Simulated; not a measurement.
**AgPt3: equation of state**

One table from this session's results is given with a row withheld; the runs are named, their logs left out.

Computed with an electronic-structure code (DFT PBE, scalar-relativistic, unless a step's input says otherwise).

1 further run of the same task is left out (it didn't finish).

### The starting structure

The structure is cubic, space group Pm-3m (No. 221). The conventional cell has a = 3.900 Å, b = 3.900 Å, c = 3.900 Å, α = 90.00°, β = 90.00°, γ = 90.00°. Ag (site symmetry m-3m) is surrounded by 12 Pt at 2.76 Å. Around Pt (site symmetry 4/mmm) lie 4 Ag at 2.76 Å and 8 Pt at 2.76 Å.

As a file:

```cif
data_structure
_symmetry_space_group_name_H-M 'Pm-3m'
_symmetry_Int_Tables_number 221
_cell_length_a 3.9000
_cell_length_b 3.9000
_cell_length_c 3.9000
_cell_angle_alpha 90.000
_cell_angle_beta 90.000
_cell_angle_gamma 90.000
_cell_volume 59.32
loop_
_atom_site_label
_atom_site_type_symbol
_atom_site_symmetry_multiplicity
_atom_site_Wyckoff_symbol
_atom_site_fract_x
_atom_site_fract_y
_atom_site_fract_z
_atom_site_occupancy
Ag1 Ag 1 a 0.00000 0.00000 0.00000 1
Pt1 Pt 3 c 0.00000 0.50000 0.50000 1
```

The file gives the conventional cell by its symmetry; the runs use the cell typed in the input.

Atoms are numbered in the order of the input: Ag1, Pt2, Pt3, Pt4.

Set-up of the first run:

The input, input.yaml:

```yaml
crystal:
  lattice:
    - [3.847290836, 0.0, 0.0]
    - [0.0, 3.847290836, 0.0]
    - [0.0, 0.0, 3.847290836]
  atoms:
    - { symbol: Ag, position: [0.0, 0.0, 0.0] }
    - { symbol: Pt, position: [0.0, 0.5, 0.5] }
    - { symbol: Pt, position: [0.5, 0.0, 0.5] }
    - { symbol: Pt, position: [0.5, 0.5, 0.0] }
kpoints:
  mp_grid: { grid: [9, 9, 9] }
scf:
  occupations: { method: fermi_dirac, width: 0.08 }
hamiltonian:
  xc: pbe
  pseudopotentials: { kind: all_electron, lapw: { basis_error: 0.0005 } }
output:
  forces: true
  stress: true
  eigenvalues: true
```

Run with:

```
$ dft run input.yaml --threads 1 --pin off --max-ram 4096MiB --backend cpu --events-out ev --progress --plain --runs-dir out
```

Among the steps run: Volume × 0.96, LAPW; Volume × 0.96, PAW; Volume × 0.96, crystal datasets; Volume × 0.98, LAPW; Volume × 0.98, PAW; Volume × 1.02, LAPW; Volume × 1.02, PAW; Volume × 1.04, LAPW; Volume × 1.04, PAW; Volume × 1.04, crystal datasets.

One table of the session follows, with a row left open; its other results are not shown here.

```
          method  volume (Å³/atom)  F above the lowest (meV/atom)  pressure (GPa)
            LAPW            14.237                          142.6           32.40
            LAPW            14.533                              ?               ?
            LAPW            15.126                           19.5           13.10
            LAPW            15.423                            0.0            8.06
             PAW            14.237                          143.0           32.46
             PAW            14.533                           89.7           25.23
             PAW            15.126                           19.6           13.14
             PAW            15.423                            0.0            8.10
crystal datasets            14.237                              –           32.40
crystal datasets            15.423                              –            8.06
```

**Question.** Estimate the row for LAPW, 14.533.

As computed: F above the lowest (meV/atom): 89.5; pressure (GPa): 25.18.

Caveats from the session: Warnings in the runs' records: gradients without spin orbit, crystal datasets made.

Time and hardware: 10 timed runs behind this (inputs of 4 atoms) took 14 s to 3.3 min of wall time each (median 74 s), on one thread of Intel Xeon at 2.5 GHz (Skylake/Cascade Lake). The hosts were shared, and the program was a development build.
